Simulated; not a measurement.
Ni: checking an input

Ni is taken as a measured crystal structure (space group Fm-3m), 1 atom in the cell. Source: COD entry 2102275; the sample's temperature and pressure aren't taken into account, and it need not be the stable phase.

The calculation used DFT, r2SCAN, PAW, plane waves, scalar-relativistic.

```yaml
crystal:
  lattice:
    - [0.0, 1.76615, 1.76615]
    - [1.76615, 0.0, 1.76615]
    - [1.76615, 1.76615, 0.0]
  atoms:
    - { symbol: Ni, position: [0.0, 0.0, 0.0], spin: 2.0 }
magnetization:
  spin_polarized: true
hamiltonian:
  xc: r2scan
  pseudopotentials: { kind: paw }
basis:
  ecutwfc: 500
kpoints:
  mp_grid: { grid: [13, 13, 13] }
scf:
  occupations: { method: fermi_dirac, width: 0.1 }
  lower_state_search: "off"
  mixing: { beta: -0.3 }
output:
  forces: true
  stress: true
```

r2SCAN tends to overstate moments and magnetic energies in itinerant metals. With one magnetic atom in the cell its copies can only be parallel; orders in a larger cell may lie lower. Only one magnetic start was run, with no search, so the state need not be the lowest.

Command:
```sh
dft run input.yaml --threads 2 --pin off --max-ram 5120MiB --backend cpu --events-out ev --progress --plain --runs-dir out
```

Machine: 2 threads of Arm Neoverse V1, on a shared host.

Does the program run this input?

No, it refuses it: invalid value for `scf.mixing.beta`: must be finite and in (0, 1]; got -0.3

What has to change?

The fault: negative β. The mixing step has to be positive. Without it the same cell converges in 15 iterations, spin-polarised, site moments Ni1 0.81 μB, total 0.74 μB per cell, no gap on the k-mesh.
